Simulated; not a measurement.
Two inputs for Al2O3 with Si replacing Al

Cell: a supercell of Al2O3 (corundum type, R-3c) built from a measured structure from the Crystallography Open Database (COD), with all atoms left at the host's positions.

```cif
data_Al15SiO24
_symmetry_space_group_name_H-M 'R3:H'
_symmetry_Int_Tables_number 146
_cell_length_a 9.5210
_cell_length_b 9.5210
_cell_length_c 12.9956
_cell_angle_alpha 90.000
_cell_angle_beta 90.000
_cell_angle_gamma 120.000
loop_
_atom_site_label
_atom_site_type_symbol
_atom_site_symmetry_multiplicity
_atom_site_Wyckoff_symbol
_atom_site_fract_x
_atom_site_fract_y
_atom_site_fract_z
Si Si 3 a 0.0000 0.0000 0.3522
Al2 Al 9 b 0.1667 0.8333 0.6855
Al5 Al 3 a 0.0000 0.0000 0.1478
Al6 Al 9 b 0.1667 0.8333 0.4812
Al9 Al 3 a 0.0000 0.0000 0.6478
Al10 Al 9 b 0.8333 0.1667 0.3145
Al13 Al 3 a 0.0000 0.0000 0.8522
Al14 Al 9 b 0.8333 0.1667 0.5188
O17 O 9 b 0.8200 0.9867 0.5833
O18 O 9 b 0.3200 0.4867 0.5833
O19 O 9 b 0.1533 0.1533 0.2500
O20 O 9 b 0.3200 0.9867 0.5833
O29 O 9 b 0.1800 0.0133 0.4167
O30 O 9 b 0.6800 0.5133 0.4167
O31 O 9 b 0.8467 0.8467 0.7500
O32 O 9 b 0.6800 0.0133 0.4167
```

One atom of each set is listed; the run and its k-mesh use a cell of 40 atoms with edges of 7.00, 7.00, 7.00 Å.

Reference run. The numbers come from a DFT calculation (PBE, plane waves and PAW, scalar-relativistic, 420 eV cutoff, Γ-centred 3×3×3 k-points, Fermi–Dirac smearing 0.01 eV, cell charge +1).

**Question.** The input is changed as follows: `scf.mixing.preconditioner`: not typed → local_kerker; `total_charge`: 1 → 0. What happens to V_zz (10²¹ V/m²) and η?

**Answer.** 

```csv
site,V_zz reference,η reference,V_zz changed,η changed
Si,0.58,0.00,0.53,0.00
Al2,0.59,0.46,0.57,0.11
Al6,0.65,0.81,0.57,0.37
Al10,0.63,0.65,0.58,0.30
Al14,1.11,0.47,0.64,0.43
O17,-3.62,0.57,-3.82,0.51
O19,5.14,0.99,-4.22,0.55
O20,-4.27,0.55,-3.95,0.51
O29,7.47,0.67,-4.88,0.97
O30,-4.18,0.44,-3.95,0.48
O31,-3.97,0.44,-3.87,0.50
O32,-3.37,0.52,-3.76,0.50
```

The largest change of V_zz along a kept axis is on Al14, from 1.11 to 0.64. The whole tensor moves most on O29, by 2.89 along its most changed direction. In per cent, |V_zz| changes by -7 to +12 on O (all sites that start above 2, bar those whose gradient vanishes or changes sign or whose main axis turns by over 40°). Where |V_zz| stays above 0.1 and the axes keep their order, η moves most on Al6, from 0.81 to 0.37. On O29, O19 the largest principal value lies along another axis in the second run, so the two V_zz can't be compared directly. The table leaves out 4 of the 16 sites, with |V_zz| up to 3.86; their tensors move by 0.18 at most along any direction. The statements above cover all sites. The changed cell is neutral, so it isn't the same charge state. It has an odd number of electrons and no spin polarisation, so the extra carrier is shared by both spins and spread out, where a real one carries spin and can localise. The gap no longer holds the Fermi energy in the changed run, so its gradients also hang on the k-mesh and the smearing. SCF iterations: 7 and 8.

On the reference run: The defect repeats with the cell of 40 atoms, so it feels its images: sites between two images don't show the values beside a lone defect, and zeros or small values of η there can come from the images' arrangement. Al and O carry a gradient in the pure host already, so the values there aren't the defect's effect alone. A uniform background compensates the cell's charge. The cell keeps the host's lattice, where the PBE pressure is 8 GPa (in a charged cell this depends on the convention for the mean potential). The neighbours have not yet relaxed around the defect (largest force 2.6 eV/Å), so a real crystal will differ.

Run times: two timed runs behind this (inputs of 40 atoms) took 25 s of wall time each, on one thread of Intel Xeon 6975P-C (Granite Rapids). Launch command: `dft run input.yaml --threads 1 --pin off --max-ram 3072MiB --backend cpu --events-out ev --progress --plain --runs-dir out`. The machines were shared, and the program was a development build.
